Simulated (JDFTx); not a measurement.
# HfS (P-6m2) in JDFTx: equation of state

Aim: energy against volume of HfS in PBE, for its equilibrium volume and stiffness.

Program: JDFTx 1.7.0 (patched build). These are calculated values, not measurements. Logs are shortened: lines on timing, memory, paths and dates and some standing lists are left out, and cuts for length are marked. The log counts tension as positive stress, the text compression.

**1. The crystal as given**

The structure is hexagonal, space group P-6m2 (No. 187). The conventional cell has a = 3.385 Å, b = 3.385 Å, c = 3.429 Å, α = 90.00°, β = 90.00°, γ = 120.00°. Hf (site symmetry -6m2) is surrounded by 6 S at 2.60 Å. S (site symmetry -6m2) is surrounded by 6 Hf at 2.60 Å.

The cell comes from a database or a generator and needn't be the stable form of this composition.

**2. Equation of state, PBE, 16.00 Å³/atom (volume scaled by 0.94)**

HfS.in reads:

```
lattice \
    6.2665037443    -3.1332518722     0.0000000000 \
    0.0000000000     5.4269514354     0.0000000000 \
    0.0000000000     0.0000000000     6.3480282988
coords-type Lattice
ion Hf     0.0000000000     0.0000000000     0.0000000000 1
ion S      0.6666666667     0.3333333333     0.5000000000 1

ion-species pseudo/Hf.upf
ion-species pseudo/S.upf
elec-cutoff 29 232
elec-ex-corr gga-PBE
kpoint-folding 9 9 8
elec-smearing Fermi 0.0018374661
elec-n-bands 15
electronic-SCF nIterations 100 energyDiffThreshold 1e-09
electronic-minimize nIterations 30 energyDiffThreshold 1e-7
forces-output-coords Cartesian

dump-name run.$VAR
dump End Ecomponents EigStats BandEigs Kpoints Forces Stress
```

Potentials or basis: PseudoDojo-SR-PBE-0.5-standard.

The run is started by

```sh
$ jdftx -c 1 -i HfS.in -o HfS.out
```

Output:

```text
*************** JDFTx 1.7.0 (patched build) ***************

Input parsed successfully to the following command list (including defaults):
[... the input with its defaults ...]

---------- Setting up symmetries ----------

Found 24 point-group symmetries of the bravais lattice
Found 12 space-group symmetries with basis
Applied RMS atom displacement 1.80898e-10 bohrs to make symmetries exact.

---------- Initializing the Grid ----------
R =
[       6.2665     -3.13325            0  ]
[            0      5.42695            0  ]
[            0            0      6.34803  ]
unit cell volume = 215.884
G =
[    1.00266   0.578887         -0  ]
[          0    1.15777          0  ]
[          0         -0   0.989785  ]
Minimum fftbox size, Smin = [  44  44  44  ]
Chosen fftbox size, S = [  48  48  48  ]

---------- Initializing tighter grid for wavefunction operations ----------
R =
[       6.2665     -3.13325            0  ]
[            0      5.42695            0  ]
[            0            0      6.34803  ]
unit cell volume = 215.884
G =
[    1.00266   0.578887         -0  ]
[          0    1.15777          0  ]
[          0         -0   0.989785  ]
Minimum fftbox size, Smin = [  32  32  32  ]
Chosen fftbox size, S = [  32  32  32  ]

---------- Exchange Correlation functional ----------
Initalized PBE GGA exchange.
Initalized PBE GGA correlation.

---------- Setting up pseudopotentials ----------
Width of ionic core gaussian charges (only for fluid interactions / plotting) set to 0

Reading pseudopotential file 'pseudo/Hf.upf':
  'Hf' pseudopotential, 'PBE' functional
  Generated using ONCVPSP code by D. R. Hamann
  12 valence electrons, 4 orbitals, 8 projectors, 1001 radial grid points, with lMax = 3
    5S    l: 0   occupation:  2.0   eigenvalue: -2.462799
    5P    l: 1   occupation:  6.0   eigenvalue: -1.307320
    5D    l: 2   occupation:  2.0   eigenvalue: -0.098817
    6S    l: 0   occupation:  2.0   eigenvalue: -0.187732
  Core radius for overlap checks: 2.38 bohrs.

Reading pseudopotential file 'pseudo/S.upf':
  'S' pseudopotential, 'PBE' functional
  Generated using ONCVPSP code by D. R. Hamann
  6 valence electrons, 2 orbitals, 6 projectors, 1001 radial grid points, with lMax = 2
    3S    l: 0   occupation:  2.0   eigenvalue: -0.634163
    3P    l: 1   occupation:  4.0   eigenvalue: -0.257567
  Core radius for overlap checks: 1.43 bohrs.

Initialized 2 species with 2 total atoms.

Folded 1 k-points by 9x9x8 to 648 k-points.

---------- Setting up k-points, bands, fillings ----------
Adding inversion symmetry to k-mesh for non-inversion-symmetric unit cell.
Reduced to 60 k-points under symmetry.
Computing the number of bands and number of electrons
Calculating initial fillings.
nElectrons:  18.000000   nBands: 15   nStates: 60

----- Setting up reduced wavefunction bases (one per k-point) -----
average nbasis = 1610.106 , ideal nbasis = 1610.316

---------- Setting up ewald sum ----------
Optimum gaussian width for ewald sums = 2.132121 bohr.
Real space sum over 1331 unit cells with max indices [  5  5  5  ]
Reciprocal space sum over 2197 terms with max indices [  6  6  6  ]

---------- Allocating electronic variables ----------
Initializing wave functions:  linear combination of atomic orbitals
Note: number of bands (15) exceeds available atomic orbitals (14)
Hf pseudo-atom occupations:   s ( 2 2 )  p ( 6 )  d ( 2 )
S pseudo-atom occupations:   s ( 2 )  p ( 4 )
	FillingsUpdate:  mu: +0.629622205  nElectrons: 18.000000
LCAOMinimize: Iter:   0  F: -60.3661916788702229  |grad|_K:  7.076e-04  alpha:  1.000e+00
	FillingsUpdate:  mu: +0.635887214  nElectrons: 18.000000
LCAOMinimize: Iter:   1  F: -60.3678699834286689  |grad|_K:  1.074e-04  alpha:  4.808e-01  linmin: -4.736e-02  cgtest:  1.437e-01
	FillingsUpdate:  mu: +0.634918775  nElectrons: 18.000000
[... 5 lines of inner loops ...]
	FillingsUpdate:  mu: +0.635059279  nElectrons: 18.000000
LCAOMinimize: Iter:   5  F: -60.3679329652202767  |grad|_K:  4.800e-09  alpha:  9.517e-01  linmin: -1.386e-02  cgtest:  2.986e-02
LCAOMinimize: Encountered beta<0, resetting CG.
LCAOMinimize: Converged (|Delta F|<1.000000e-06 for 2 iters).

-------- Electronic minimization -----------
Will mix electronic density at each iteration.
	FillingsUpdate:  mu: +0.635059279  nElectrons: 18.000000
	FillingsUpdate:  mu: +0.607454156  nElectrons: 18.000000
SCF: Cycle:  0   F: -60.446433808998208   dF: -7.850e-02   |Residual|: 6.467e-02   |deigs|: 9.025e-02
	FillingsUpdate:  mu: +0.600999010  nElectrons: 18.000000
SCF: Cycle:  1   F: -60.449578467957963   dF: -3.145e-03   |Residual|: 3.344e-02   |deigs|: 9.995e-03
	FillingsUpdate:  mu: +0.596054403  nElectrons: 18.000000
SCF: Cycle:  2   F: -60.450120832386254   dF: -5.424e-04   |Residual|: 5.441e-03   |deigs|: 7.660e-03
	FillingsUpdate:  mu: +0.596451331  nElectrons: 18.000000
SCF: Cycle:  3   F: -60.450144679769757   dF: -2.385e-05   |Residual|: 1.562e-03   |deigs|: 9.129e-04
	FillingsUpdate:  mu: +0.596437999  nElectrons: 18.000000
SCF: Cycle:  4   F: -60.450147731742810   dF: -3.052e-06   |Residual|: 4.655e-04   |deigs|: 1.099e-04
	FillingsUpdate:  mu: +0.596370644  nElectrons: 18.000000
SCF: Cycle:  5   F: -60.450148716500081   dF: -9.848e-07   |Residual|: 1.561e-04   |deigs|: 1.371e-04
	FillingsUpdate:  mu: +0.596373510  nElectrons: 18.000000
SCF: Cycle:  6   F: -60.450148940639366   dF: -2.241e-07   |Residual|: 3.090e-05   |deigs|: 9.650e-05
	FillingsUpdate:  mu: +0.596373923  nElectrons: 18.000000
SCF: Cycle:  7   F: -60.450149026198034   dF: -8.556e-08   |Residual|: 1.685e-05   |deigs|: 6.725e-05
	FillingsUpdate:  mu: +0.596371617  nElectrons: 18.000000
SCF: Cycle:  8   F: -60.450149044336044   dF: -1.814e-08   |Residual|: 6.517e-06   |deigs|: 7.629e-05
	FillingsUpdate:  mu: +0.596370867  nElectrons: 18.000000
SCF: Cycle:  9   F: -60.450149053343281   dF: -9.007e-09   |Residual|: 1.866e-06   |deigs|: 7.926e-05
	FillingsUpdate:  mu: +0.596370701  nElectrons: 18.000000
SCF: Cycle: 10   F: -60.450149054794380   dF: -1.451e-09   |Residual|: 2.241e-06   |deigs|: 5.517e-05
	FillingsUpdate:  mu: +0.596370285  nElectrons: 18.000000
SCF: Cycle: 11   F: -60.450149055735537   dF: -9.412e-10   |Residual|: 9.835e-07   |deigs|: 6.388e-05
	FillingsUpdate:  mu: +0.596370052  nElectrons: 18.000000
SCF: Cycle: 12   F: -60.450149055903076   dF: -1.675e-10   |Residual|: 2.366e-07   |deigs|: 2.896e-05
SCF: Converged (|Delta E|<1.000000e-09 for 2 iters).

Setting wave functions to eigenvectors of Hamiltonian

# Stress tensor in Cartesian coordinates [Eh/a0^3]:
[ -0.000439025            0            0  ]
[            0 -0.000439025            0  ]
[            0            0 -0.000523417  ]

# Ionic positions in lattice coordinates:
ion Hf   0.000000000016667  -0.000000000016667   0.000000000000000 1
ion S   0.666666666683333   0.333333333316667   0.500000000000000 1

# Forces in Cartesian coordinates:
force Hf  -0.000000000000000   0.000000000000000   0.000000000000000 1
force S   0.000000000000000   0.000000000000000   0.000000000000000 1

# Energy components:
   Eewald =      -51.4832966949098534
       EH =        7.6405174585080369
     Eloc =      -29.0268907081923651
      Enl =        4.2107083009133799
      Exc =      -17.5690895320893183
 Exc_core =        7.0732716381337992
       KE =       18.7046663488419469
-------------------------------------
     Etot =      -60.4501131887943686
       TS =        0.0000358671087070
-------------------------------------
        F =      -60.4501490559030756

IonicMinimize: Iter:   0  F: -60.450149055903076  |grad|_K:  9.659e-36
IonicMinimize: Converged (|grad|_K<1.000000e-04).

#--- Lowdin population analysis ---
# oxidation-state Hf +0.109
# oxidation-state S +0.040

Dumping 'run.eigStats' ...
	eMin: -1.695629 at state 0 ( [ +0.000000 +0.000000 +0.000000 ] spin 0 )
	HOMO: +0.595703 at state 3 ( [ +0.000000 +0.000000 +0.375000 ] spin 0 )
	mu  : +0.596370
	LUMO: +0.605326 at state 8 ( [ +0.000000 +0.111111 +0.375000 ] spin 0 )
	eMax: +0.983075 at state 56 ( [ +0.333333 +0.333333 +0.125000 ] spin 0 )
	HOMO-LUMO gap: +0.009623
	Optical gap  : +0.023274 at state 55 ( [ +0.333333 +0.333333 +0.000000 ] spin 0 )
Done!
[note: the HOMO, LUMO and gaps printed at the end count levels as full or empty at half filling, so they show a gap where a level is partly filled]
```

It took 49 s on 1 thread of Arm Neoverse V2, shared host; peak memory 0.14 GiB.

Results:

| Item | Value |
| --- | --- |
| Free energy | -1644.9324 eV |
| Pressure | 13.7 GPa |
| Band gap on the k mesh | none (metal or under the smearing width) |

**3. Equation of state, PBE, 16.34 Å³/atom (volume scaled by 0.96)**

HfS.in, as its differences from that of step 2:

```diff
@@ -1,5 +1,5 @@
 lattice \
-    6.2665037443    -3.1332518722     0.0000000000 \
-    0.0000000000     5.4269514354     0.0000000000 \
-    0.0000000000     0.0000000000     6.3480282988
+    6.3106355064    -3.1553177533     0.0000000000 \
+    0.0000000000     5.4651706625     0.0000000000 \
+    0.0000000000     0.0000000000     6.3927341964
 coords-type Lattice
```

Potentials or basis: PseudoDojo-SR-PBE-0.5-standard.

The run is started by

```sh
$ jdftx -c 1 -i HfS.in -o HfS.out
```

Run time: 50 s. Hardware: 1 thread of Arm Neoverse V2, shared host; peak memory 0.13 GiB.

Results (log left out):

```yaml
Free_energy: -1644.9817 eV
Pressure: 9.5 GPa
Band_gap_on_the_k_mesh: none (metal or under the smearing width)
```

**4. Equation of state, PBE, 16.68 Å³/atom (volume scaled by 0.98)**

HfS.in, as its differences from that of step 3:

```diff
@@ -1,5 +1,5 @@
 lattice \
-    6.3106355064    -3.1553177533     0.0000000000 \
-    0.0000000000     5.4651706625     0.0000000000 \
-    0.0000000000     0.0000000000     6.3927341964
+    6.3541585059    -3.1770792530     0.0000000000 \
+    0.0000000000     5.5028626857     0.0000000000 \
+    0.0000000000     0.0000000000     6.4368234117
 coords-type Lattice
```

The run is started by

```sh
$ jdftx -c 1 -i HfS.in -o HfS.out
```

Run time: 49 s. Hardware: 1 thread of Arm Neoverse V2, shared host; peak memory 0.14 GiB.

The run converged. Its results:

| Item | Value |
| --- | --- |
| Free energy | -1645.0139 eV |
| Pressure | 5.7 GPa |
| Band gap on the k mesh | none (metal or under the smearing width) |

**5. Equation of state, PBE, 17.02 Å³/atom**

HfS.in, as its differences from that of step 4:

```diff
@@ -1,5 +1,5 @@
 lattice \
-    6.3541585059    -3.1770792530     0.0000000000 \
-    0.0000000000     5.5028626857     0.0000000000 \
-    0.0000000000     0.0000000000     6.4368234117
+    6.3970933118    -3.1985466559     0.0000000000 \
+    0.0000000000     5.5400453183     0.0000000000 \
+    0.0000000000     0.0000000000     6.4803167811
 coords-type Lattice
```

The run is started by

```sh
$ jdftx -c 1 -i HfS.in -o HfS.out
```

Wall time 49 s (1 thread of Arm Neoverse V2, shared host); peak memory 0.14 GiB.

Results (log left out):

```yaml
Free_energy: -1645.0308 eV
Pressure: 2.3 GPa
Band_gap_on_the_k_mesh: none (metal or under the smearing width)
```

**6. Equation of state, PBE, 17.36 Å³/atom (volume scaled by 1.02)**

HfS.in, as its differences from that of step 5:

```diff
@@ -1,5 +1,5 @@
 lattice \
-    6.3970933118    -3.1985466559     0.0000000000 \
-    0.0000000000     5.5400453183     0.0000000000 \
-    0.0000000000     0.0000000000     6.4803167811
+    6.4394594028    -3.2197297013     0.0000000000 \
+    0.0000000000     5.5767354294     0.0000000000 \
+    0.0000000000     0.0000000000     6.5232340371
 coords-type Lattice
```

Potentials or basis: PseudoDojo-SR-PBE-0.5-standard.

The run is started by

```sh
$ jdftx -c 1 -i HfS.in -o HfS.out
```

It took 49 s on 1 thread of Arm Neoverse V2, shared host; peak memory 0.15 GiB.

Results (log left out):

| Property | Result |
| --- | --- |
| Free energy | -1645.0339 eV |
| Pressure | -0.8 GPa |
| Band gap on the k mesh | none (metal or under the smearing width) |

**7. Equation of state, PBE, 17.70 Å³/atom (volume scaled by 1.04)**

HfS.in, as its differences from that of step 6:

```diff
@@ -1,5 +1,5 @@
 lattice \
-    6.4394594028    -3.2197297013     0.0000000000 \
-    0.0000000000     5.5767354294     0.0000000000 \
-    0.0000000000     0.0000000000     6.5232340371
+    6.4812752459    -3.2406376230     0.0000000000 \
+    0.0000000000     5.6129490118     0.0000000000 \
+    0.0000000000     0.0000000000     6.5655938865
 coords-type Lattice
```

The run is started by

```sh
$ jdftx -c 1 -i HfS.in -o HfS.out
```

Wall time 52 s (1 thread of Arm Neoverse V2, shared host); peak memory 0.15 GiB.

The run converged. Its results:

```yaml
Free_energy: -1645.0246 eV
Pressure: -3.6 GPa
Band_gap_on_the_k_mesh: none (metal or under the smearing width)
```

**8. Equation of state, PBE, 18.04 Å³/atom (volume scaled by 1.06)**

HfS.in, as its differences from that of step 7:

```diff
@@ -1,5 +1,5 @@
 lattice \
-    6.4812752459    -3.2406376230     0.0000000000 \
-    0.0000000000     5.6129490118     0.0000000000 \
-    0.0000000000     0.0000000000     6.5655938865
+    6.5225583668    -3.2612791835     0.0000000000 \
+    0.0000000000     5.6487012434     0.0000000000 \
+    0.0000000000     0.0000000000     6.6074140833
 coords-type Lattice
```

The run is started by

```sh
$ jdftx -c 1 -i HfS.in -o HfS.out
```

It took 54 s on 1 thread of Arm Neoverse V2, shared host; peak memory 0.15 GiB.

It converged, with:

```yaml
Free_energy: -1645.0041 eV
Pressure: -6.1 GPa
Band_gap_on_the_k_mesh: none (metal or under the smearing width)
```

**9. Equation of state, PBE**

Potentials or basis: PseudoDojo-SR-PBE-0.5-standard.

No new run: the results of the series are fitted here.

What came out:

```yaml
Equilibrium_volume: 17.27 Å³/atom
Bulk_modulus_at_fixed_shape_and_positions: 152 GPa
Pressure_derivative_of_the_bulk_modulus: 4.4
```

Energy against volume, from the lowest point:
```tsv
volume (Å³/atom)	energy (meV/atom)
15.995	50.77
16.336	26.12
16.676	10.00
17.016	1.55
17.357	0.00
17.697	4.65
18.037	14.88
```

Caveat: the cell was scaled at fixed shape and fractional positions, which overstates the stiffness of a crystal with free parameters, most of all of layers and chains. Spin-orbit coupling is left out, which matters for the levels of Hf.
